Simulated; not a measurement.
# WO₃: Field gradients at the nuclei

The cell is an entry of the Crystallography Open Database (COD) whose atoms were relaxed with PBE, the cell held.

Space group P4/nmm:1 (No. 129); a = 5.3031, c = 3.9348 Å.

| site | Wyckoff | site symmetry | x | y | z |
| --- | --- | --- | --- | --- | --- |
| W | 2c | 4mm | 0.5000 | 0.0000 | 0.9319 |
| O3 | 4d | ..2/m | 0.2500 | 0.7500 | 0.0000 |
| O7 | 2c | 4mm | 0.5000 | 0.0000 | 0.4859 |

One atom of each set is listed.

Level of theory: DFT, PBE, plane waves and PAW (field gradients read without the response of the frozen cores, which leaves them typically 4 to 6 % off), scalar-relativistic, 420 eV cutoff, Γ-centred 4×4×5 k-points, Fermi–Dirac smearing 0.02 eV.

Conventions: |V_zz| ≥ |V_yy| ≥ |V_xx|, η = (V_xx − V_yy)/V_zz, C_Q = eQV_zz/h.

17O: I = 5/2, Q = -25.58 mb. Nuclear quadrupole moments: year-2017 set (Pyykkö).

| site | atoms | first shell | V_zz (10²¹ V/m²) | η | C_Q (MHz) |
| --- | --- | --- | --- | --- | --- |
| W | 2 | 6 O at 1.76–2.18 Å | 18.41 | 0.00 | – |
| O3 | 4 | 2 W at 1.89 Å, angle 180° | 4.92 | 0.30 | -3.04 |
| O7 | 2 | 2 W at 1.76–2.18 Å, angle 180° | 1.81 | 0.00 | -1.12 |

An axis of threefold or higher order runs through W and O7, so V_zz lies along it and η is zero.

W has no stable isotope with a ground-state quadrupole moment in the table, so no C_Q is given.

At this cell the PBE pressure is 6 GPa, so with PBE the cell would grow if it were relaxed. Without spin–orbit coupling the gradients at and beside W can be off by some per cent, at some sites by more.

The run behind this (8 atoms in its input) needed 8.1 s (wall time) on one thread of AMD EPYC 9R14 (Zen 4), with a peak memory of 0.44 GiB. The command was `dft run input.yaml --threads 1 --pin off --max-ram 3072MiB --backend cpu --events-out ev --progress --plain --runs-dir out`. The host was shared with other jobs. The program was a development build.
